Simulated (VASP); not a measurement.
Wanted: the native input for a VASP 6.6.1 run.

```
Task                   : single point
Functional             : PBE
Potentials or basis    : VASP PAW PBE potentials, release 64 (Cs_sv, H)
Cutoff                 : 520 eV
k mesh                 : 6 × 6 × 6
Occupations            : fermi-dirac, width 0.1 eV
Spin                   : no spin polarisation
Dipole correction      : no
Further INCAR settings : ALGO = Normal; EDIFF = 1e-06; NBANDS = 12
```

The structure of CsH lies in POSCAR:

```
CsH
1.0
    0.0000000000      3.1880000000      3.1880000000
    3.1880000000      0.0000000000      3.1880000000
    3.1880000000      3.1880000000      0.0000000000
Cs H
1 1
Direct
    0.0000000000      0.0000000000      0.0000000000
    0.5000000000      0.5000000000      0.5000000000
```

One way to write it, as run:

INCAR

```
SYSTEM = CsH
ALGO = Normal ; EDIFF = 1E-6
ENCUT = 520 ; GGA = PE
ISIF = 2 ; ISMEAR = -1
LASPH = .True. ; LCHARG = .False.
LREAL = .False. ; LWAVE = .False.
NBANDS = 12 ; NELM = 100
PREC = Accurate ; SIGMA = 0.1
```

KPOINTS

```
k-points
0
Gamma
  6 6 6
  0 0 0
```

Potentials or basis: VASP PAW PBE potentials, release 64 (Cs_sv, H).

The run is started by

```bash
$ cat potpaw_PBE.64/Cs_sv/POTCAR potpaw_PBE.64/H/POTCAR > POTCAR
$ mpirun -np 1 vasp_std > vasp.out
```

Results of the run:

* Pressure: 0.3 GPa
* Band gap on the k mesh: 2.31 eV, direct

Caveat: spin-orbit coupling is left out, which moves the levels of the heavy elements.

Run time: 13 s on 1 thread of Intel(R) Xeon(R) 6975P-C (Granite Rapids), with other jobs on the host, peak memory 0.2 GiB.
